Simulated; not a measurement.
All numbers below come from DFT PBEsol, scalar-relativistic, plane waves, PAW. Settings: cutoff 420 eV, Γ-centred meshes no coarser than 0.19 Å⁻¹ for metals and 0.3 Å⁻¹ for insulators (2π included), Gaussian smearing.

These are static lattice energies at zero pressure. The comparison covers the computed candidates alone. The k mesh leaves about 4 meV/atom of noise in metals. No run is spin-polarised.

22 distinct structures were compared, and 2 of them are shown here.

Problem. Order these relaxed structures of Ga by energy, lowest first, with the energy over the lowest of them.
A.

Space group P6/mmm (No. 191). a = 4.357 Å, b = 4.357 Å, c = 2.703 Å, α = 90.00°, β = 90.00°, γ = 120.00°
| atom | site | symmetry | x | y | z |
| --- | --- | --- | --- | --- | --- |
| Ga | 2c | -6m2 | 0.3333 | 0.6667 | 0.0000 |

B.

Space group Cmce (No. 64). a = 4.472 Å, b = 7.594 Å, c = 4.492 Å, α = 90.00°, β = 90.00°, γ = 90.00°
| atom | site | symmetry | x | y | z |
| --- | --- | --- | --- | --- | --- |
| Ga | 8f | m.. | 0.5000 | 0.8440 | 0.4166 |

Solution. B (0 meV/atom), A (175 meV/atom).

Timing: 25 of the runs behind this (PBEsol cell relaxation) took 8.8 s to 6 min of wall time each (median 1.9 min), on 1 to 2 threads of Arm Neoverse V2 (where recorded). Some hosts were shared, and the program was a development build.
